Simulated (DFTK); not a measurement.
MoP under changes of volume

One of the cells (14.353 Å³/atom); the others are scaled copies at fixed shape and fractional positions:

```xyz
2
Lattice="3.2230 0.0000 0.0000 -1.6115 2.7912 0.0000 0.0000 0.0000 3.1910" Properties=species:S:1:pos:R:3 pbc="T T T"
Mo    0.0000    0.0000    0.0000
P     0.0000    1.8608    1.5955
```

| Quantity | Value |
| --- | --- |
| Program | DFTK 0.8.2 |
| Functional | BLYP |
| Potentials or basis | dojo.nc.sr.pbe.v0_5.standard.upf (PBE) |
| Cutoff | 1088 eV |
| k mesh | 6 × 6 × 5 |
| Occupations | fermi-dirac, width 0.05 eV |
| Spin | no spin polarisation |

| volume (Å³/atom) | energy over the lowest point (meV/atom) | pressure (GPa) |
| --- | --- | --- |
| 13.492 | 161.97 | 32.0 |
| 13.779 | 110.53 | 25.5 |
| 14.066 | 70.23 | 19.6 |
| 14.353 | 39.97 | 14.3 |
| 14.640 | ? | ? |
| 14.927 | 5.70 | 5.2 |
| 15.214 | 0.00 | 1.3 |

Task: What does the run at 14.640 Å³/atom give?

Result: Energy over the lowest point 18.75 meV/atom; pressure 9.5 GPa.

Worked out: A Birch-Murnaghan fit of order 3 (a polynomial in V^(-2/3)) to the other rows has its minimum at 15.31 Å³/atom, just outside them, with B0 = V·E''(V) = 191 GPa and B' = 4.4 at fixed shape and positions, which overstates the stiffness. It gives 18.76 meV/atom at 14.640 Å³/atom, against the run's 18.75, and -dE/dV = 9.5 GPa, against 9.5.

Energies are extrapolated to zero smearing.

Caveats: all runs use coarse meshes; the minimum lies near or beyond the end of the volumes run; the potentials were made for another functional, which shifts forces and pressure.

Time and hardware: 7 timed runs behind this (BLYP single point; inputs of 2 atoms) needed 22 to 28 s of wall time each (median 27 s), on one thread of Intel Xeon 6975P-C (Granite Rapids). Launch command: `julia --threads=1 run.jl`. The hosts were shared with other jobs.
